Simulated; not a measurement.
Crystal: Cd2SeS.

```
Cd Se S
1.0
     4.29765    0.00000    0.00000
    -2.14883    3.72188    0.00000
     0.00000    0.00000    7.00787
Cd Se S
2 1 1
Cartesian
  0.0000 2.4813 0.0676
  0.0000 0.0000 3.4354
  0.0000 2.4813 4.3851
  0.0000 0.0000 0.8576
```

The cell comes from a database or a generator and needn't be the stable form of this composition.

Program: an electronic-structure code. Alike in all runs: task band structure; potentials or basis all-electron LAPW, scalar-relativistic; no spin polarisation; cell as given; k mesh 7 × 7 × 4; cutoff (eV) 246; smearing fermi-dirac 0.05 eV; basis error allowed 0.002 eV/atom.

Problem. Order these runs on this cell by their band gap on the k mesh, lowest first.
A. level r2SCAN
B. level PBEsol
C. level LDA

Solution. C (0.41 eV), B (0.56 eV), A (1.15 eV).

Runs at the PBE level aren't shown here.

Run times: 3 timed runs behind this (inputs of 4 atoms) took 28 to 37 s of wall time each, on 2 threads of Intel Xeon Platinum 8488C (Sapphire Rapids). The hosts were shared with other jobs. The program was a development build.
